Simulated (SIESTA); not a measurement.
An input for SIESTA 5.4.2 (CdPt):

File CdPt.fdf:

```
SystemName                      CdPt
SystemLabel                     CdPt
NumberOfSpecies                 2
NumberOfAtoms                   6
%block ChemicalSpeciesLabel
  1  78 Pt
  2  48 Cd
%endblock ChemicalSpeciesLabel

UseStructFile                   true

%block kgrid.MonkhorstPack
    6   0   0  0.0
    0   6   0  0.0
    0   0   1  0.0
%endblock kgrid.MonkhorstPack
XC.Functional                   GGA
XC.Authors                      PBE
PAO.BasisSize                   DZVP
PAO.EnergyShift                 0.003 Ry
Mesh.Cutoff                     800 Ry
OccupationFunction              FD
ElectronicTemperature           0.05 eV
Slab.DipoleCorrection           vacuum
MaxSCFIterations                60
SCF.MustConverge                false
SCF.Mixer.Method                Pulay
SCF.Mixer.Weight                0.25
SCF.Mixer.History               8
SCF.DM.Tolerance                5.0e-05
SCF.H.Tolerance                 1.0e-03 eV
WriteForces                     true
Charge.Mulliken                 end
%block PAO.Basis
  Pt 5
  n=5 0 2
    2.732 0.000
  n=6 0 2
    7.326 0.000
  n=5 1 2
    3.260 0.000
  n=6 1 1
    7.326
  n=5 2 2
    5.692 0.000
  Cd 5
  n=4 0 2
    2.625 0.000
  n=5 0 2
    7.565 0.000
  n=4 1 2
    2.973 0.000
  n=5 1 1
    7.565
  n=4 2 2
    4.575 0.000
%endblock PAO.Basis
```

File CdPt.STRUCT_IN:

```
   2.9854558338     0.0000000000     0.0000000000
   0.0000000000     2.9854558338     0.0000000000
   0.0000000000     0.0000000000    24.6151319250
6
1  78    0.5000000000     0.5000000000     0.3046906278
2  48    0.0000000000     0.0000000000     0.3828143767
1  78    0.5000000000     0.5000000000     0.4609381256
2  48    0.0000000000     0.0000000000     0.5390618744
1  78    0.5000000000     0.5000000000     0.6171856233
2  48    0.0000000000     0.0000000000     0.6953093722
```

Potentials or basis: PseudoDojo 0.4 standard (PBE files), DZP (energy shift 0.003 Ry; two zetas on semicore shells).

Command:

```console
$ siesta CdPt.fdf > CdPt.out 2>&1
```

Does this run start?

The run stopped without a result. It printed:

CdPt.out:

```text
Version         : 5.4.2

                           ***********************
                           *  WELCOME TO SIESTA  *
                           ***********************

 NOTE: Siesta V5 introduces some new defaults for basis-set generation
 NOTE: which might lead to slightly different numerical results.
 NOTE: Please see the manual for full details and compatibility measures.

reinit: Reading from file CdPt.fdf

reinit: -----------------------------------------------------------------------
reinit: System Name: CdPt
reinit: -----------------------------------------------------------------------
reinit: System Label: CdPt
reinit: -----------------------------------------------------------------------

initatom: Reading input for the pseudopotentials and atomic orbitals ----------
Species number:   1 Atomic number:   78 Label: Pt
Species number:   2 Atomic number:   48 Label: Cd

size_name: Incorrect basis-size option specified, active options are:
  SZ or MINIMAL
  SZP, SZSP, SZ1P, SZP1
  DZ
  DZP, DZSP, DZP1, DZ1P or STANDARD
  DZDP, DZP2, DZ2P
  TZ
  TZP, TZSP, TZP1, TZ1P
  TZDP, TZP2, TZ2P
  TZTP, TZP3, TZ3P

stopping program
Stopping Program from Node:    0
stopping program
Stopping Program from Node:    0

Program received signal SIGABRT: Process abort signal.

Backtrace for this error:
```

The PBE single point behind this (6 atoms in its input) lasted 0.02 s of wall time on one thread of Arm Neoverse V2. The host was shared with other jobs.
